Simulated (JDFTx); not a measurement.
# NbRu under changes of volume

One of the cells (15.210 Å³/atom); the others are scaled copies at fixed shape and fractional positions:

```
Ru Nb
1.0
     3.00000    0.00000    0.00000
     0.00000    3.00000    0.00000
     0.00000    0.00000    3.38000
Ru Nb
1 1
Direct
  0.50000 0.50000 0.50000
  0.00000 0.00000 0.00000
```

| Item | Value |
| --- | --- |
| Program | JDFTx 1.7.0 (patched build) |
| Functional | PBE |
| Potentials or basis | PseudoDojo-SR-PBE-0.5-standard |
| Cutoff | 1143 eV |
| Density cutoff | 9143 eV |
| k mesh | 9 × 9 × 8 |
| Occupations | fermi-dirac, width 0.05 eV |
| Spin | no spin polarisation |

```tsv
volume (Å³/atom)	energy over the lowest point (meV/atom)	pressure (GPa)
14.297	?	?
14.602	105.22	26.1
14.906	62.26	19.4
15.210	31.35	13.4
15.514	11.34	7.9
15.818	1.19	2.9
16.123	0.00	-1.6
```

Task: What does the run at 14.297 Å³/atom give?

Result: Energy over the lowest point 161.50 meV/atom; pressure 33.5 GPa.

Worked out: A Birch-Murnaghan fit of order 3 (a polynomial in V^(-2/3)) to the other rows has its minimum at 16.01 Å³/atom with B0 = V·E''(V) = 233 GPa and B' = 4.2 at fixed shape and positions, which overstates the stiffness. It gives 161.71 meV/atom at 14.297 Å³/atom, against the run's 161.50, and -dE/dV = 33.4 GPa, against 33.5.

Energies are extrapolated to zero smearing.

Cost: 7 timed runs behind this (PBE equation of state; inputs of 2 atoms) needed 3.1 to 3.6 min of wall time each (median 3.2 min), on one thread of Arm Neoverse V1. Launch command: `jdftx -c 1 -i NbRu.in -o NbRu.out`. The hosts were shared with other jobs, which can slow a run.
